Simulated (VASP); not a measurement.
# Sr2MoO4 under changes of volume

One of the cells (14.323 Å³/atom); the others are scaled copies at fixed shape and fractional positions:

```
CELL_PARAMETERS angstrom
-1.95967 1.95967 6.52664
1.95967 -1.95967 6.52664
1.95967 1.95967 -6.52664
ATOMIC_POSITIONS crystal
Mo 0.00000 0.00000 0.00000
Sr 0.64894 0.64894 0.00000
Sr 0.35106 0.35106 0.00000
O 0.16318 0.16318 0.00000
O 0.83682 0.83682 0.00000
O 0.00000 0.50000 0.50000
O 0.50000 0.00000 0.50000
```

The cell comes from a database or a generator and needn't be the stable form of this composition.

```yaml
Program: VASP 6.6.1
Functional: PBE
Potentials_or_basis: VASP PAW PBE potentials, release 64 (Mo_sv, Sr_sv, O)
Cutoff: 520 eV
k_mesh: 10 × 10 × 10
Occupations: fermi-dirac, width 0.05 eV
Spin: no spin polarisation
```

```csv
volume (Å³/atom),energy over the lowest point (meV/atom),pressure (GPa),largest force (eV/Å)
13.199,47.67,14.3,0.484
13.480,26.12,10.1,0.342
13.761,11.45,6.4,0.211
14.323,0.00,0.1,0.084
14.603,2.03,-2.6,0.123
14.884,?,?,?
```

Question: What does the run at 14.884 Å³/atom give?

Answer: Energy over the lowest point 8.53 meV/atom; pressure -5.0 GPa; largest force 0.217 eV/Å.

Worked out: A Birch-Murnaghan fit of order 3 (a polynomial in V^(-2/3)) to the other rows has its minimum at 14.34 Å³/atom with B0 = V·E''(V) = 144 GPa and B' = 4.4 at fixed shape and positions, which overstates the stiffness. It gives 8.55 meV/atom at 14.884 Å³/atom, against the run's 8.53, and -dE/dV = -4.9 GPa, against -5.0.

Energies are extrapolated to zero smearing.

Cost: 6 timed runs behind this (PBE equation of state; inputs of 7 atoms) needed 10 to 17 min of wall time each (median 15 min), on one MPI rank of Intel Xeon 6975P-C (Granite Rapids). Launch command: `mpirun -np 1 vasp_std > vasp.out`. The hosts were shared with other jobs.
